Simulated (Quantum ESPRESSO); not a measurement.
# Au (Im-3m) in Quantum ESPRESSO: further runs

Aim: see how the results for Au move with the level of theory and the settings. Levels: PBEsol, LDA. Tasks: band structure, single point, equation of state.

Program: Quantum ESPRESSO 7.5. These are calculated values, not measurements. Logs are shortened: lines on timing, memory, paths and dates and some standing lists are left out, and cuts for length are marked.

## Step 1: Starting point

It takes space group Im-3m (No. 229, cubic). The conventional cell has a = 3.315 Å, b = 3.315 Å, c = 3.315 Å, α = 90.00°, β = 90.00°, γ = 90.00°. Around Au (site symmetry m-3m) lie 8 Au at 2.87 Å.

This isn't the form of Au at room conditions, which is fcc.

## Step 2: Band structure, PBEsol

pw.in

```
&CONTROL
  calculation = 'scf'
  prefix = 'pwscf'
  outdir = './tmp'
  pseudo_dir = './pseudo'
  tprnfor = .true.
  tstress = .true.
  disk_io = 'low'
/
&SYSTEM
  ibrav = 0
  nat = 1
  ntyp = 1
  ecutwfc = 45
  ecutrho = 360
  nbnd = 11
  occupations = 'smearing'
  smearing = 'fd'
  degauss = 0.00367493
/
&ELECTRONS
  conv_thr = 2d-10
  electron_maxstep = 120
  mixing_beta = 0.5
/
ATOMIC_SPECIES
Au   196.9666 au_pbesol_v1.uspp.F.UPF
CELL_PARAMETERS angstrom
  -1.6572690000    1.6572690000    1.6572690000
   1.6572690000   -1.6572690000    1.6572690000
   1.6572690000    1.6572690000   -1.6572690000
ATOMIC_POSITIONS crystal
Au     0.0000000000    0.0000000000    0.0000000000
K_POINTS automatic
11 11 11 0 0 0
```

bands.in

```
&CONTROL
  calculation = 'bands'
  prefix = 'pwscf'
  outdir = './tmp'
  pseudo_dir = './pseudo'
  disk_io = 'low'
  verbosity = 'high'
/
&SYSTEM
  ibrav = 0
  nat = 1
  ntyp = 1
  ecutwfc = 45
  ecutrho = 360
  nbnd = 11
  occupations = 'smearing'
  smearing = 'fd'
  degauss = 0.00367493
/
&ELECTRONS
  conv_thr = 1d-08
  electron_maxstep = 120
  mixing_beta = 0.5
  diago_full_acc = .true.
  startingwfc = 'random'
/
ATOMIC_SPECIES
Au   196.9666 au_pbesol_v1.uspp.F.UPF
CELL_PARAMETERS angstrom
  -1.6572690000    1.6572690000    1.6572690000
   1.6572690000   -1.6572690000    1.6572690000
   1.6572690000    1.6572690000   -1.6572690000
ATOMIC_POSITIONS crystal
Au     0.0000000000    0.0000000000    0.0000000000
K_POINTS crystal
60
 0.0000000000  0.0000000000  0.0000000000 1
 0.0416666667 -0.0416666667  0.0416666667 1
 0.0833333333 -0.0833333333  0.0833333333 1
 0.1250000000 -0.1250000000  0.1250000000 1
 0.1666666667 -0.1666666667  0.1666666667 1
 0.2083333333 -0.2083333333  0.2083333333 1
 0.2500000000 -0.2500000000  0.2500000000 1
 0.2916666667 -0.2916666667  0.2916666667 1
 0.3333333333 -0.3333333333  0.3333333333 1
 0.3750000000 -0.3750000000  0.3750000000 1
 0.4166666667 -0.4166666667  0.4166666667 1
 0.4583333333 -0.4583333333  0.4583333333 1
 0.5000000000 -0.5000000000  0.5000000000 1
 0.4375000000 -0.4375000000  0.5000000000 1
 0.3750000000 -0.3750000000  0.5000000000 1
 0.3125000000 -0.3125000000  0.5000000000 1
 0.2500000000 -0.2500000000  0.5000000000 1
 0.1875000000 -0.1875000000  0.5000000000 1
 0.1250000000 -0.1250000000  0.5000000000 1
 0.0625000000 -0.0625000000  0.5000000000 1
 0.0000000000  0.0000000000  0.5000000000 1
 0.0000000000  0.0000000000  0.4444444444 1
 0.0000000000  0.0000000000  0.3888888889 1
 0.0000000000  0.0000000000  0.3333333333 1
 0.0000000000  0.0000000000  0.2777777778 1
 0.0000000000  0.0000000000  0.2222222222 1
 0.0000000000  0.0000000000  0.1666666667 1
 0.0000000000  0.0000000000  0.1111111111 1
 0.0000000000  0.0000000000  0.0555555556 1
 0.0000000000  0.0000000000  0.0000000000 1
 0.0227272727  0.0227272727  0.0227272727 1
 0.0454545455  0.0454545455  0.0454545455 1
 0.0681818182  0.0681818182  0.0681818182 1
 0.0909090909  0.0909090909  0.0909090909 1
 0.1136363636  0.1136363636  0.1136363636 1
 0.1363636364  0.1363636364  0.1363636364 1
 0.1590909091  0.1590909091  0.1590909091 1
 0.1818181818  0.1818181818  0.1818181818 1
 0.2045454545  0.2045454545  0.2045454545 1
 0.2272727273  0.2272727273  0.2272727273 1
 0.2500000000  0.2500000000  0.2500000000 1
 0.2708333333  0.1875000000  0.2708333333 1
 0.2916666667  0.1250000000  0.2916666667 1
 0.3125000000  0.0625000000  0.3125000000 1
 0.3333333333  0.0000000000  0.3333333333 1
 0.3541666667 -0.0625000000  0.3541666667 1
 0.3750000000 -0.1250000000  0.3750000000 1
 0.3958333333 -0.1875000000  0.3958333333 1
 0.4166666667 -0.2500000000  0.4166666667 1
 0.4375000000 -0.3125000000  0.4375000000 1
 0.4583333333 -0.3750000000  0.4583333333 1
 0.4791666667 -0.4375000000  0.4791666667 1
 0.5000000000 -0.5000000000  0.5000000000 1
 0.2500000000  0.2500000000  0.2500000000 1
 0.2083333333  0.2083333333  0.2916666667 1
 0.1666666667  0.1666666667  0.3333333333 1
 0.1250000000  0.1250000000  0.3750000000 1
 0.0833333333  0.0833333333  0.4166666667 1
 0.0416666667  0.0416666667  0.4583333333 1
 0.0000000000  0.0000000000  0.5000000000 1
```

Potentials or basis: GBRV 1.5 PBEsol.

Launch:

```sh
$ OMP_NUM_THREADS=1 mpirun -n 2 pw.x -nk 2 -in pw.in > pw.out
$ OMP_NUM_THREADS=1 mpirun -n 2 pw.x -nk 2 -in bands.in > bands.out
```

pw.out:

```text
This program is part of the open-source Quantum ESPRESSO suite
     for quantum simulation of materials; please cite
[... 13 lines left out ...]
     --------------------
     sticks:   dense  smooth     PW     G-vecs:    dense   smooth      PW
     Sum         797     399    129                14171     5017     959

     Using Slab Decomposition

     bravais-lattice index     =            0
     lattice parameter (alat)  =       5.4244  a.u.
     unit-cell volume          =     122.8671 (a.u.)^3
     number of atoms/cell      =            1
     number of atomic types    =            1
     number of electrons       =        11.00
     number of Kohn-Sham states=           11
     kinetic-energy cutoff     =      45.0000  Ry
     charge density cutoff     =     360.0000  Ry
     scf convergence threshold =      2.0E-10
     mixing beta               =       0.5000
     number of iterations used =            8  plain     mixing
     Exchange-correlation= SLA  PW   PSX  PSC
                           (   1   4  10   8   0   0   0)

     celldm(1)=   5.424410  celldm(2)=   0.000000  celldm(3)=   0.000000
     celldm(4)=   0.000000  celldm(5)=   0.000000  celldm(6)=   0.000000

     crystal axes: (cart. coord. in units of alat)
               a(1) = (  -0.577350   0.577350   0.577350 )
               a(2) = (   0.577350  -0.577350   0.577350 )
               a(3) = (   0.577350   0.577350  -0.577350 )

     reciprocal axes: (cart. coord. in units 2 pi/alat)
               b(1) = ( -0.000000  0.866025  0.866025 )
               b(2) = (  0.866025 -0.000000  0.866025 )
               b(3) = (  0.866025  0.866025  0.000000 )

     PseudoPot. # 1 for Au read from file:
     au_pbesol_v1.uspp.F.UPF
     Pseudo is Ultrasoft + core correction, Zval = 11.0
     Generated by new atomic code, or converted to UPF format
     Using radial grid of  985 points,  7 beta functions with:
                l(1) =   0
                l(2) =   0
                l(3) =   1
                l(4) =   1
                l(5) =   2
                l(6) =   2
                l(7) =   3
     Q(r) pseudized with  6 coefficients,  rinner =    1.900   1.900   1.900
                                                       1.900   1.900   1.900
                                                       1.900

     atomic species   valence    mass     pseudopotential
     Au               11.00   196.96660     Au( 1.00)

     48 Sym. Ops., with inversion, found

   Cartesian axes

     site n.     atom                  positions (alat units)
         1        Au     tau(   1) = (   0.0000000   0.0000000   0.0000000  )

     number of k points=    56  Fermi-Dirac smearing, width (Ry)=  0.0037
                       cart. coord. in units 2pi/alat
        k(    1) = (   0.0000000   0.0000000   0.0000000), wk =   0.0015026
        k(    2) = (   0.0787296   0.0787296   0.0000000), wk =   0.0180316
        k(    3) = (   0.1574592   0.1574592   0.0000000), wk =   0.0180316
        k(    4) = (   0.2361887   0.2361887   0.0000000), wk =   0.0180316
        k(    5) = (   0.3149183   0.3149183   0.0000000), wk =   0.0180316
        k(    6) = (   0.3936479   0.3936479   0.0000000), wk =   0.0180316
[... 48 lines left out ...]
        k(   55) = (  -0.7872958  -0.0787296  -0.0787296), wk =   0.0120210
        k(   56) = (  -0.0000000  -0.0000000   0.7872958), wk =   0.0090158

     Dense  grid:    14171 G-vectors     FFT dimensions: (  36,  36,  36)

     Smooth grid:     5017 G-vectors     FFT dimensions: (  24,  24,  24)

     Initial potential from superposition of free atoms

     starting charge      10.9999, renormalised to      11.0000
     Starting wfcs are    9 randomized atomic wfcs +    2 random wfcs

     Self-consistent Calculation

     iteration #  1     ecut=    45.00 Ry     beta= 0.50
     Davidson diagonalization with overlap
     ethr =  1.00E-02,  avg # of iterations =  4.6

     Threshold (ethr) on eigenvalues was too large:
     Diagonalizing with lowered threshold

[... 58 lines left out ...]
    31.8301  33.3147  33.5875

          k = 0.2362 0.2362 0.0000 (   628 PWs)   bands (ev):

     6.7960   8.8894   9.7625  10.9471  11.0398  11.2929  24.6486  28.3848
    31.0736  33.1395  33.6327

          k = 0.3149 0.3149 0.0000 (   632 PWs)   bands (ev):

     7.2713   8.6483  10.7964  11.2501  11.3484  11.9134  20.9187  27.0806
    28.8686  34.2334  34.3829

          k = 0.3936 0.3936 0.0000 (   626 PWs)   bands (ev):

     7.3054   8.5105  11.0656  11.3887  12.5147  13.0455  17.8215  26.3654
    27.5603  34.7264  34.9879

          k = 0.1575 0.0787 0.0787 (   629 PWs)   bands (ev):

     5.5784   9.2980   9.3862  10.0894  10.9714  11.2604  29.6231  29.9163
    31.2472  32.4695  34.2584

          k = 0.2362 0.1575 0.0787 (   623 PWs)   bands (ev):

     6.5157   9.0631   9.3719  10.8390  10.8807  11.3257  26.5853  28.5190
    30.6168  32.2209  34.7345

          k = 0.3149 0.2362 0.0787 (   625 PWs)   bands (ev):

     7.3095   8.8003   9.8392  10.9359  11.3757  11.9191  22.7838  27.1689
    28.8663  33.4326  34.9256

          k = 0.3936 0.3149 0.0787 (   631 PWs)   bands (ev):

     7.4803   8.6126  10.7598  11.1310  11.6487  13.2349  19.2792  26.1318
    27.4816  34.4300  34.9645

          k = 0.4724 0.3936 0.0787 (   626 PWs)   bands (ev):

     7.4638   8.5456  11.0644  11.1063  12.0703  14.5531  17.1291  25.7225
    26.9669  34.8354  34.9773

          k = 0.3149 0.1575 0.1575 (   624 PWs)   bands (ev):

     7.4084   9.0623   9.1418  10.8265  11.3838  11.9945  24.1914  26.1055
    29.1247  32.6249  34.9564

          k = 0.3936 0.2362 0.1575 (   627 PWs)   bands (ev):

     7.8619   8.8348   9.6980  10.9546  11.4659  13.4622  21.0018  24.4734
    28.0581  33.4143  34.9807

          k = 0.4724 0.3149 0.1575 (   625 PWs)   bands (ev):

     7.8705   8.7188  10.2972  11.0697  11.6804  15.3342  18.0039  23.5429
    27.4519  34.2305  34.9805
[... 163 lines left out ...]
     8.6410   8.7303   9.3883  11.3398  11.8897  16.9532  19.3154  20.8131
    30.1945  30.9801  32.9477

          k =-0.0000-0.0000 0.4724 (   615 PWs)   bands (ev):

     8.3395   9.0822  10.2334  10.2334  10.9594  12.4568  25.8620  26.2289
    26.2289  29.0449  34.9746

          k =-0.0000-0.0787 0.5511 (   627 PWs)   bands (ev):

     8.4772   8.7010  10.3164  10.6033  11.6654  13.8282  22.6592  24.5113
    26.7198  29.5402  34.8921

          k =-0.0000-0.1575 0.6298 (   626 PWs)   bands (ev):

     8.2677   8.6869  10.2596  10.7211  12.3068  16.2135  19.2587  23.4184
    27.0959  30.8572  33.0433

          k = 0.0787-0.0787 0.6298 (   636 PWs)   bands (ev):

     8.3468   8.4324  10.3827  11.2082  11.9971  15.7537  21.0936  22.1837
    27.4209  29.6347  32.7919

          k =-0.7873-0.1575-0.1575 (   635 PWs)   bands (ev):

     8.2320   8.3823  10.3380  11.4727  12.1902  17.9572  18.8373  21.3176
    28.0420  30.6989  30.7020

          k =-0.0000-0.0000 0.6298 (   638 PWs)   bands (ev):

     8.2477   8.3112  11.1556  11.1556  11.7125  15.1984  22.7829  22.7829
    25.3210  29.0901  32.6570

          k =-0.0000-0.0787 0.7086 (   637 PWs)   bands (ev):

     8.0167   8.1031  11.3193  11.5004  12.2171  17.3593  20.2743  21.6632
    25.8740  29.4301  30.6304

          k =-0.7873-0.0787-0.0787 (   637 PWs)   bands (ev):

     7.9327   7.9327  11.4129  12.1193  12.1193  18.9665  20.0342  20.0342
    25.6963  29.5894  29.5894

          k =-0.0000-0.0000 0.7873 (   642 PWs)   bands (ev):

     7.7813   7.8036  12.0918  12.0918  12.1929  18.9871  20.4966  20.4966
    23.8704  29.1930  29.5021

     the Fermi energy is    13.8378 ev

!    total energy              =    -114.74558223 Ry
     estimated scf accuracy    <          1.1E-11 Ry
     smearing contrib. (-TS)   =      -0.00043595 Ry
     internal energy E=F+TS    =    -114.74514628 Ry

     The total energy is F=E-TS. E is the sum of the following terms:
     one-electron contribution =       8.49163320 Ry
     hartree contribution      =       8.99389959 Ry
     xc contribution           =     -61.92775052 Ry
     ewald contribution        =     -70.30292855 Ry

     convergence has been achieved in   8 iterations

     Forces acting on atoms (cartesian axes, Ry/au):

     atom    1 type  1   force =     0.00000000    0.00000000    0.00000000

     Total force =     0.000000     Total SCF correction =     0.000000

     Computing stress (Cartesian axis) and pressure

          total   stress  (Ry/bohr**3)                   (kbar)     P=      -92.53
  -0.00062900  -0.00000000  -0.00000000          -92.53       -0.00       -0.00
  -0.00000000  -0.00062900   0.00000000           -0.00      -92.53        0.00
  -0.00000000   0.00000000  -0.00062900           -0.00        0.00      -92.53

=------------------------------------------------------------------------------=
   JOB DONE.
=------------------------------------------------------------------------------=
```

It took 8 s on 2 MPI ranks of Intel Xeon 6975P-C (Granite Rapids), shared host; peak memory 0.2 GiB.

Results:

| Item | Value |
| --- | --- |
| Free energy | -1561.1932 eV |
| Pressure | -9.3 GPa |
| Band gap on the k mesh | none (metal or under the smearing width) |

Levels at the corners of the path, in eV from the Fermi level:
```csv
point,band 1,band 2,band 3,band 4,band 5,band 6,band 7,band 8,band 9,band 10
Γ,-9.09,-4.36,-4.36,-4.36,-2.62,-2.62,16.68,16.68,16.68,21.04
H,-6.12,-6.12,-1.58,-1.58,-1.58,6.32,6.32,6.32,9.09,15.37
N,-6.54,-5.35,-2.75,-2.44,-1.24,-0.28,3.33,12.44,13.55,20.98
Γ,-9.09,-4.36,-4.36,-4.36,-2.62,-2.62,16.68,16.68,16.68,21.04
P,-4.82,-4.82,-4.82,-2.40,-2.40,2.80,7.04,7.04,7.04,21.15
H,-6.12,-6.12,-1.58,-1.58,-1.58,6.32,6.32,6.32,9.09,15.37
P,-4.82,-4.82,-4.82,-2.40,-2.40,2.80,7.04,7.04,7.04,21.15
N,-6.54,-5.35,-2.75,-2.44,-1.24,-0.28,3.33,12.44,13.55,20.98
```

Caveat: some levels on the path didn't converge; spin-orbit coupling is left out, which moves the levels of the heavy elements.

## Step 3: Single point, LDA, 17.11 Å³/atom

pw.in

```
&CONTROL
  calculation = 'scf'
  prefix = 'pwscf'
  outdir = './tmp'
  pseudo_dir = './pseudo'
  tstress = .true.
  disk_io = 'nowf'
/
&SYSTEM
  ibrav = 0
  nat = 1
  ntyp = 1
  ecutwfc = 45
  ecutrho = 360
  nbnd = 11
  occupations = 'smearing'
  smearing = 'fd'
  degauss = 0.00367493
/
&ELECTRONS
  conv_thr = 2d-10
  electron_maxstep = 120
  mixing_beta = 0.5
/
ATOMIC_SPECIES
Au   196.9666 au_lda_v1.uspp.F.UPF
CELL_PARAMETERS angstrom
  -1.6234376908    1.6234376908    1.6234376908
   1.6234376908   -1.6234376908    1.6234376908
   1.6234376908    1.6234376908   -1.6234376908
ATOMIC_POSITIONS crystal
Au     0.0000000000    0.0000000000    0.0000000000
K_POINTS automatic
11 11 11 0 0 0
```

Potentials or basis: GBRV 1.5 LDA.

Launch:

```sh
$ OMP_NUM_THREADS=1 mpirun -n 2 pw.x -nk 2 -in pw.in > pw.out
```

Run time: 4 s. Hardware: 2 MPI ranks of Intel Xeon 6975P-C (Granite Rapids), shared host; peak memory 0.2 GiB.

Results (log left out):

| Quantity | Value |
| --- | --- |
| Free energy | -1563.4928 eV |
| Pressure | -5.3 GPa |
| Band gap on the k mesh | none (metal or under the smearing width) |

## Step 4: Single point, LDA, 17.48 Å³/atom

Edit pw.in of step 3 so:

```diff
@@ -27,5 +27,5 @@
 CELL_PARAMETERS angstrom
-  -1.6234376908    1.6234376908    1.6234376908
-   1.6234376908   -1.6234376908    1.6234376908
-   1.6234376908    1.6234376908   -1.6234376908
+  -1.6348707273    1.6348707273    1.6348707273
+   1.6348707273   -1.6348707273    1.6348707273
+   1.6348707273    1.6348707273   -1.6348707273
 ATOMIC_POSITIONS crystal
```

Launch:

```sh
$ OMP_NUM_THREADS=1 mpirun -n 2 pw.x -nk 2 -in pw.in > pw.out
```

Run time: 4.3 s. Hardware: 2 MPI ranks of Intel Xeon 6975P-C (Granite Rapids), shared host; peak memory 0.2 GiB.

It converged, with:

```yaml
Free_energy: -1563.4774 eV
Pressure: -8.4 GPa
Band_gap_on_the_k_mesh: none (metal or under the smearing width)
```

## Step 5: Single point, LDA, 17.84 Å³/atom

Edit pw.in of step 4 so:

```diff
@@ -27,5 +27,5 @@
 CELL_PARAMETERS angstrom
-  -1.6348707273    1.6348707273    1.6348707273
-   1.6348707273   -1.6348707273    1.6348707273
-   1.6348707273    1.6348707273   -1.6348707273
+  -1.6461460541    1.6461460541    1.6461460541
+   1.6461460541   -1.6461460541    1.6461460541
+   1.6461460541    1.6461460541   -1.6461460541
 ATOMIC_POSITIONS crystal
```

Launch:

```sh
$ OMP_NUM_THREADS=1 mpirun -n 2 pw.x -nk 2 -in pw.in > pw.out
```

Run time: 4.2 s. Hardware: 2 MPI ranks of Intel Xeon 6975P-C (Granite Rapids), shared host; peak memory 0.2 GiB.

The run converged. Its results:

```
Free energy            : -1563.4553 eV
Pressure               : -11.1 GPa
Band gap on the k mesh : none (metal or under the smearing width)
```

## Step 6: Single point, LDA, 18.21 Å³/atom

Edit pw.in of step 5 so:

```diff
@@ -27,5 +27,5 @@
 CELL_PARAMETERS angstrom
-  -1.6461460541    1.6461460541    1.6461460541
-   1.6461460541   -1.6461460541    1.6461460541
-   1.6461460541    1.6461460541   -1.6461460541
+  -1.6572690000    1.6572690000    1.6572690000
+   1.6572690000   -1.6572690000    1.6572690000
+   1.6572690000    1.6572690000   -1.6572690000
 ATOMIC_POSITIONS crystal
```

Potentials or basis: GBRV 1.5 LDA.

Launch:

```sh
$ OMP_NUM_THREADS=1 mpirun -n 2 pw.x -nk 2 -in pw.in > pw.out
```

Run time: 4 s. Hardware: 2 MPI ranks of Intel Xeon 6975P-C (Granite Rapids), shared host; peak memory 0.2 GiB.

Results (log left out):

```
Free energy            : -1563.4277 eV
Pressure               : -13.4 GPa
Band gap on the k mesh : none (metal or under the smearing width)
```

## Step 7: Single point, LDA, 18.57 Å³/atom

Edit pw.in of step 6 so:

```diff
@@ -27,5 +27,5 @@
 CELL_PARAMETERS angstrom
-  -1.6572690000    1.6572690000    1.6572690000
-   1.6572690000   -1.6572690000    1.6572690000
-   1.6572690000    1.6572690000   -1.6572690000
+  -1.6682446112    1.6682446112    1.6682446112
+   1.6682446112   -1.6682446112    1.6682446112
+   1.6682446112    1.6682446112   -1.6682446112
 ATOMIC_POSITIONS crystal
```

Launch:

```sh
$ OMP_NUM_THREADS=1 mpirun -n 2 pw.x -nk 2 -in pw.in > pw.out
```

Run time: 4.2 s. Hardware: 2 MPI ranks of Intel Xeon 6975P-C (Granite Rapids), shared host; peak memory 0.2 GiB.

It converged, with:

```yaml
Free_energy: -1563.3951 eV
Pressure: -15.4 GPa
Band_gap_on_the_k_mesh: none (metal or under the smearing width)
```

## Step 8: Single point, LDA, 18.94 Å³/atom

Edit pw.in of step 7 so:

```diff
@@ -27,5 +27,5 @@
 CELL_PARAMETERS angstrom
-  -1.6682446112    1.6682446112    1.6682446112
-   1.6682446112   -1.6682446112    1.6682446112
-   1.6682446112    1.6682446112   -1.6682446112
+  -1.6790776720    1.6790776720    1.6790776720
+   1.6790776720   -1.6790776720    1.6790776720
+   1.6790776720    1.6790776720   -1.6790776720
 ATOMIC_POSITIONS crystal
```

Launch:

```sh
$ OMP_NUM_THREADS=1 mpirun -n 2 pw.x -nk 2 -in pw.in > pw.out
```

Run time: 4.2 s. Hardware: 2 MPI ranks of Intel Xeon 6975P-C (Granite Rapids), shared host; peak memory 0.2 GiB.

It converged, with:

```
Free energy            : -1563.3584 eV
Pressure               : -17.1 GPa
Band gap on the k mesh : none (metal or under the smearing width)
```

## Step 9: Single point, LDA, 19.30 Å³/atom

Edit pw.in of step 8 so:

```diff
@@ -27,5 +27,5 @@
 CELL_PARAMETERS angstrom
-  -1.6790776720    1.6790776720    1.6790776720
-   1.6790776720   -1.6790776720    1.6790776720
-   1.6790776720    1.6790776720   -1.6790776720
+  -1.6897727226    1.6897727226    1.6897727226
+   1.6897727226   -1.6897727226    1.6897727226
+   1.6897727226    1.6897727226   -1.6897727226
 ATOMIC_POSITIONS crystal
```

Potentials or basis: GBRV 1.5 LDA.

Launch:

```sh
$ OMP_NUM_THREADS=1 mpirun -n 2 pw.x -nk 2 -in pw.in > pw.out
```

It took 4.1 s on 2 MPI ranks of Intel Xeon 6975P-C (Granite Rapids), shared host; peak memory 0.2 GiB.

Results (log left out):

| Quantity | Value |
| --- | --- |
| Free energy | -1563.3181 eV |
| Pressure | -18.6 GPa |
| Band gap on the k mesh | none (metal or under the smearing width) |

## Step 10: Equation of state, LDA

This step only gathers the single runs of the series.

Results:

* Equilibrium volume: 16.61 Å³/atom (rough: see the caveat)
* Bulk modulus: 188 GPa (rough)

Energy against volume, from the lowest point:
```tsv
volume (Å³/atom)	energy (meV/atom)
17.115	0.00
17.479	15.35
17.843	37.43
18.207	65.09
18.571	97.64
18.935	134.36
19.299	174.71
```

Caveat: the minimum lies near or beyond the end of the volumes run.
